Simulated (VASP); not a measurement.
# Sn4P3 (R-3m) in VASP: single point with PBEsol

Aim: the single point of Sn4P3 with PBEsol.

All numbers are computed with VASP 6.6.1; they aren't measurements. Logs are shortened: lines on timing, memory, paths and dates and some standing lists are left out, and cuts for length are marked.

## 1. The structure

The structure is trigonal, space group R-3m (No. 166). Conventional cell: a = 3.984 Å, b = 3.984 Å, c = 35.679 Å, α = 90.00°, β = 90.00°, γ = 120.00°. Around Sn (site symmetry 3m) lie 6 P at 2.77 to 2.97 Å. Around Sn (site symmetry 3m) lie 3 P at 2.66 Å. Around P (site symmetry -3m) lie 6 Sn at 2.77 Å. P (site symmetry 3m) has 6 Sn at 2.66 to 2.97 Å as nearest neighbours.

The cell is a database's computed one.

## 2. Single point, PBEsol

The input, INCAR:

```
SYSTEM = Sn4P3
PREC = Accurate
ENCUT = 520
EDIFF = 1E-7
ISMEAR = 0
SIGMA = 0.1
LREAL = .FALSE.
LASPH = .TRUE.
NELM = 100
ALGO = Fast
ISIF = 2
LWAVE = .FALSE.
LCHARG = .FALSE.
GGA = PS
NBANDS = 44
```

The input, KPOINTS:

```
Automatic mesh
0
G
  6 6 6
  0 0 0
```

The input, POSCAR:

```
Sn4P3
1.0
    1.9918564769      1.1499988732     11.8929404635
   -1.9918564769      1.1499988732     11.8929404635
    0.0000000000     -2.2999977463     11.8929404635
Sn P
4 3
Direct
    0.7101337600      0.7101337600      0.7101337600
    0.2898662400      0.2898662400      0.2898662400
    0.8666055900      0.8666055900      0.8666055900
    0.1333944100      0.1333944100      0.1333944100
    0.0000000000      0.0000000000      0.0000000000
    0.5707415400      0.5707415400      0.5707415400
    0.4292584600      0.4292584600      0.4292584600
```

Potentials or basis: VASP PAW PBE potentials, release 64 (Sn_d, P).

Run with:

```sh
> cat potpaw_PBE.64/Sn_d/POTCAR potpaw_PBE.64/P/POTCAR > POTCAR
> mpirun -np 1 vasp_std > vasp.out
```

OUTCAR:

```text
SYSTEM = Sn4P3
   PREC = Accurate
   ENCUT = 520
   EDIFF = 1E-7
   ISMEAR = 0
   LREAL = .FALSE.
   LASPH = .TRUE.
   NELM = 100
   ISIF = 2
   GGA = PS

 ion  position               nearest neighbor table
   1  0.710  0.710  0.710-   5 2.77   5 2.77   5 2.77   7 2.97   7 2.97   7 2.97
   2  0.290  0.290  0.290-   5 2.77   5 2.77   5 2.77   6 2.97   6 2.97   6 2.97
   3  0.867  0.867  0.867-   6 2.66   6 2.66   6 2.66   4 3.31   4 3.31   4 3.31
   4  0.133  0.133  0.133-   7 2.66   7 2.66   7 2.66   3 3.31   3 3.31   3 3.31
   5  0.000  0.000  0.000-   1 2.77   1 2.77   2 2.77   2 2.77   1 2.77   2 2.77
   6  0.571  0.571  0.571-   3 2.66   3 2.66   3 2.66   2 2.97   2 2.97   2 2.97
   7  0.429  0.429  0.429-   4 2.66   4 2.66   4 2.66   1 2.97   1 2.97   1 2.97

  LATTYP: Found a trigonal (rhomboedric) cell.
 ALAT       =    12.1132994061
 COS(alpha) =     0.9459219309

  Lattice vectors:

 A1 = (   1.9918564769,   1.1499988732,  11.8929404635)
 A2 = (  -1.9918564769,   1.1499988732,  11.8929404635)
 A3 = (   0.0000000000,  -2.2999977463,  11.8929404635)

Analysis of symmetry for initial positions (statically):
=====================================================================
 Subroutine PRICEL returns:
 Original cell was already a primitive cell.

 Routine SETGRP: Setting up the symmetry group for a
 trigonal (rhombohedral) supercell.

 Subroutine GETGRP returns: Found 12 space group operations
 (whereof 12 operations were pure point group operations)
 out of a pool of 12 trial point group operations.

The static configuration has the point symmetry D_3d.

Analysis of symmetry for dynamics (positions and initial velocities):
=====================================================================
 Subroutine PRICEL returns:
 Original cell was already a primitive cell.

 Routine SETGRP: Setting up the symmetry group for a
 trigonal (rhombohedral) supercell.

 Subroutine GETGRP returns: Found 12 space group operations
 (whereof 12 operations were pure point group operations)
 out of a pool of 12 trial point group operations.

The dynamic configuration has the point symmetry D_3d.

 Subroutine INISYM returns: Found 12 space group operations
 (whereof 12 operations are pure point group operations),
 and found     1 'primitive' translations

----------------------------------------------------------------------------------------

                                     Primitive cell

  volume of cell :     163.4542

  direct lattice vectors                    reciprocal lattice vectors
     1.991856477  1.149998873 11.892940464     0.251022102  0.144927678  0.028027832
    -1.991856477  1.149998873 11.892940464    -0.251022102  0.144927678  0.028027832
     0.000000000 -2.299997746 11.892940464     0.000000000 -0.289855356  0.028027832

  length of vectors
    12.113299406 12.113299406 12.113299406     0.291207292  0.291207292  0.291207292

  position of ions in fractional coordinates (direct lattice)
     0.710133760  0.710133760  0.710133760
     0.289866240  0.289866240  0.289866240
     0.866605590  0.866605590  0.866605590
     0.133394410  0.133394410  0.133394410
     0.000000000  0.000000000  0.000000000
     0.570741540  0.570741540  0.570741540
     0.429258460  0.429258460  0.429258460

  ion indices of the primitive-cell ions
   primitive index   ion index
                 1           1
                 2           2
                 3           3
                 4           4
                 5           5
                 6           6
                 7           7

----------------------------------------------------------------------------------------

 KPOINTS: Automatic mesh

Automatic generation of k-mesh.
 Grid dimensions read from file:
 generate k-points for:    6    6    6

 Generating k-lattice:

  Cartesian coordinates                     Fractional coordinates (reciprocal lattice)
     0.041837017  0.024154613  0.004671305     0.166666667  0.000000000  0.000000000
    -0.041837017  0.024154613  0.004671305     0.000000000  0.166666667  0.000000000
     0.000000000 -0.048309226  0.004671305    -0.000000000 -0.000000000  0.166666667

  Length of vectors
     0.048534549  0.048534549  0.048534549

  Shift w.r.t. Gamma in fractional coordinates (k-lattice)
     0.000000000  0.000000000  0.000000000

 Subroutine IBZKPT returns following result:
 ===========================================

 Found     32 irreducible k-points:

 Following reciprocal coordinates:
            Coordinates               Weight
  0.000000  0.000000  0.000000      1.000000
  0.166667 -0.000000 -0.000000      6.000000
  0.333333  0.000000 -0.000000      6.000000
  0.500000  0.000000  0.000000      3.000000
  0.166667  0.166667  0.000000      6.000000
  0.333333  0.166667  0.000000     12.000000
[... 16 lines left out ...]
  0.500000  0.500000  0.166667      6.000000
 -0.333333  0.500000  0.166667     12.000000
 [... further k-points ...]
   k-points           NKPTS =     32   k-points in BZ     NKDIM =     32   number of bands    NBANDS=     44
   number of dos      NEDOS =    301   number of ions     NIONS =      7
   total plane-waves  NPLWV = 729000
   dimension x,y,z NGX =    90 NGY =   90 NGZ =   90
   dimension x,y,z NGXF=   180 NGYF=  180 NGZF=  180
   ions per type =               4   3
   NGX,Y,Z   is equivalent  to a cutoff of  12.35, 12.35, 12.35 a.u.
   NGXF,Y,Z  is equivalent  to a cutoff of  24.70, 24.70, 24.70 a.u.
 SYSTEM =  Sn4P3
   PREC   = accura    normal or accurate (medium, high low for compatibility)
   ISTART =      0    job   : 0-new  1-cont  2-samecut
   ICHARG =      2    charge: 1-file 2-atom 10-const
   ISPIN  =      1    spin polarized calculation?
   LNONCOLLINEAR =      F non collinear calculations
   LSORBIT =      F    spin-orbit coupling
   LASPH  =      T    aspherical Exc in radial PAW
   ENCUT  =  520.0 eV  38.22 Ry    6.18 a.u.  22.52 22.52 22.52*2*pi/ulx,y,z
   NELM   =    100;   NELMIN=  2; NELMDL= -5     # of ELM steps
   EDIFF  = 0.1E-06   stopping-criterion for ELM
   LREAL  =      F    real-space projection
   EDIFFG = 0.1E-05   stopping-criterion for IOM
   NSW    =      0    number of steps for IOM
   IBRION =     -1    ionic relax: 0-MD 1-quasi-New 2-CG
   NFREE  =      0    steps in history (QN), initial steepest desc. (CG)
   ISIF   =      2    stress and relaxation
   ISYM   =      2    0-nonsym 1-usesym 2-fastsym
   POTIM  = 0.5000    time-step for ionic-motion
   TEBEG  =    0.0;   TEEND  =   0.0 temperature during run
   PSTRESS=    0.0 pullay stress
   NELECT =      71.0000    total number of electrons
   NUPDOWN=      -1.0000    fix difference up-down
   EMIN   =  10.00;   EMAX   =-10.00  energy-range for DOS
   EFERMI =   0.00;   METHOD = LEGACY
   ISMEAR =     0;   SIGMA  =   0.10  broadening in eV -4-tet -1-fermi 0-gaus
   EFERMI_NEDOS =   21; number of points for ismear=-14 and -15
   IALGO  =     68    algorithm
   IMIX   =      4    mixing-type and parameters
     AMIX     =   0.40;   BMIX     =  1.00
     AMIX_MAG =   1.60;   BMIX_MAG =  1.00
  volume/ion in A,a.u.               =      23.35       157.58
  Fermi-wavevector in a.u.,A,eV,Ry     =   1.239830  2.342940 20.914597  1.537180
  Thomas-Fermi vector in A             =   2.374297
   LORBIT       =      0    0 simple, 1 ext, 2 COOP (PROOUT), +10 PAW based schemes
   GGA     = PS    functional components
   LHFCALC =     F    Hartree Fock is set to
   AEXX    =    0.0000 exact exchange contribution
   IVDW    =     0    specifies the selected vdW correction
   LEPSILON=     F    determine dielectric tensor
   LRPA    =     F    only Hartree local field effects (RPA)
 non-spin polarized calculation
 RMM-DIIS sequential band-by-band and
 Gauss-broadening in eV      SIGMA  =   0.10
  energy-cutoff  :      520.00
  volume of cell :      163.45
 maximum number of plane-waves:      4442
   NGX = 45   NGY = 45   NGZ = 45

 number of electron      71.0000002 magnetization

 Free energy of the ion-electron system (eV)
  ---------------------------------------------------
  ext. energy  EPLUGINS =         0.00000000
  ---------------------------------------------------
  free energy    TOTEN  =       -34.82805254 eV

  energy without entropy =      -34.81403305  energy(sigma->0) =      -34.82104280

 E-fermi :   7.3515     XC(G=0): -10.3654

 val. band max:        7.3348979368   @ k =   0.5000   0.3333   0.1667
 cond. band min:       7.3542777678   @ k =   0.5000   0.5000   0.3333
 fundamental gap:      0.0193798310
 Fermi energy:         7.3515402596

 k-point     1 :       0.0000    0.0000    0.0000
  band No.  band energies     occupation
      1     -14.0005      2.00000
      2     -14.0005      2.00000
      3     -13.9936      2.00000
      4     -13.9936      2.00000
      5     -13.9820      2.00000
      6     -13.9820      2.00000
[... 36 lines left out ...]
     43      10.4050      0.00000
     44      10.6797      0.00000

 k-point     2 :       0.1667   -0.0000   -0.0000
  band No.  band energies     occupation
      1     -14.0054      2.00000
      2     -13.9976      2.00000
      3     -13.9964      2.00000
      4     -13.9892      2.00000
      5     -13.9874      2.00000
      6     -13.9818      2.00000
[... 36 lines left out ...]
     43      10.9526      0.00000
     44      11.7422      0.00000

 k-point     3 :       0.3333    0.0000   -0.0000
  band No.  band energies     occupation
      1     -14.0187      2.00000
      2     -14.0007      2.00000
      3     -13.9948      2.00000
      4     -13.9940      2.00000
      5     -13.9912      2.00000
      6     -13.9880      2.00000
[... 976 lines left out ...]
     43      10.5171      0.00000
     44      12.4522      0.00000

 k-point    24 :      -0.3333    0.5000    0.1667
  band No.  band energies     occupation
      1     -14.0213      2.00000
      2     -14.0127      2.00000
      3     -13.9948      2.00000
      4     -13.9882      2.00000
      5     -13.9841      2.00000
      6     -13.9817      2.00000
[... 36 lines left out ...]
     43      11.4295      0.00000
     44      11.6256      0.00000

 [... further k-points ...]

------------------------ aborting loop because EDIFF is reached ----------------------------------------

  FORCE on cell =-STRESS in cart. coord.  units (eV):
  Direction    XX          YY          ZZ          XY          YZ          ZX
  --------------------------------------------------------------------------------------
  -------------------------------------------------------------------------------------
  Total       -1.4506047     -1.4506047     -2.2068801     -0.0000000     -0.0000000      0.0000000
  in kB      -14.2188252    -14.2188252    -21.6318356     -0.0000000     -0.0000000      0.0000000
  external PRESSURE =     -16.6898286 kB  Pullay stress =       0.0000000 kB

 VOLUME and BASIS-vectors are now :
 -----------------------------------------------------------------------------
  energy-cutoff  :      520.00
  volume of cell :      163.45
      direct lattice vectors                 reciprocal lattice vectors
     1.991856477  1.149998873 11.892940464     0.251022102  0.144927678  0.028027832
    -1.991856477  1.149998873 11.892940464    -0.251022102  0.144927678  0.028027832
     0.000000000 -2.299997746 11.892940464     0.000000000 -0.289855356  0.028027832

 POSITION                                       TOTAL-FORCE (eV/Angst)
 -----------------------------------------------------------------------------------
      0.00000      0.00000     25.33674         0.000000     -0.000000     -0.002940
      0.00000      0.00000     10.34209         0.000000      0.000000      0.002940
      0.00000      0.00000     30.91947         0.000000     -0.000000     -0.017503
      0.00000      0.00000      4.75936         0.000000      0.000000      0.017503
      0.00000      0.00000      0.00000         0.000000      0.000000      0.000000
      0.00000      0.00000     20.36339         0.000000      0.000000      0.095914
      0.00000      0.00000     15.31544         0.000000     -0.000000     -0.095914
 -----------------------------------------------------------------------------------
    total drift:                                0.000000     -0.000000      0.000000

  FREE ENERGIE OF THE ION-ELECTRON SYSTEM (eV)
  ---------------------------------------------------
  free  energy   TOTEN  =       -34.8280525426 eV

  energy  without entropy=      -34.8140330494  energy(sigma->0) =      -34.82104280
```

Run time: 36 min. Hardware: 1 thread of Intel Xeon Platinum 8488C (Sapphire Rapids), shared host; peak memory 1.4 GiB.

Results:

```yaml
Free_energy: -34.8281 eV
Pressure: -1.7 GPa
Largest_force: 0.096 eV/Å
Band_gap_on_the_k_mesh: none (metal or under the smearing width)
```

Forces on the atoms (eV/Å):
```
Sn   0.000  0.000 -0.003
Sn   0.000  0.000  0.003
Sn   0.000  0.000 -0.018
Sn   0.000  0.000  0.018
P    0.000  0.000  0.000
P    0.000  0.000  0.096
P    0.000  0.000 -0.096
```

Levels at points of the mesh, in eV from the Fermi level:
```
           k point  band 33  band 34  band 35  band 36  band 37  band 38
(0.00, 0.00, 0.00)    -1.11     0.03     0.14     0.73     1.41     1.41
(0.50, 0.00, 0.00)    -2.25    -2.21    -1.83     0.31     0.39     1.13
(0.50, 0.50, 0.00)    -2.13    -1.94    -1.03    -0.80     0.13     1.80
(0.50, 0.50, 0.50)    -1.11    -1.11     0.57     0.80     1.62     1.62
```

Caveat: the PAW data sets were made with another functional, which shifts forces and pressure a little.
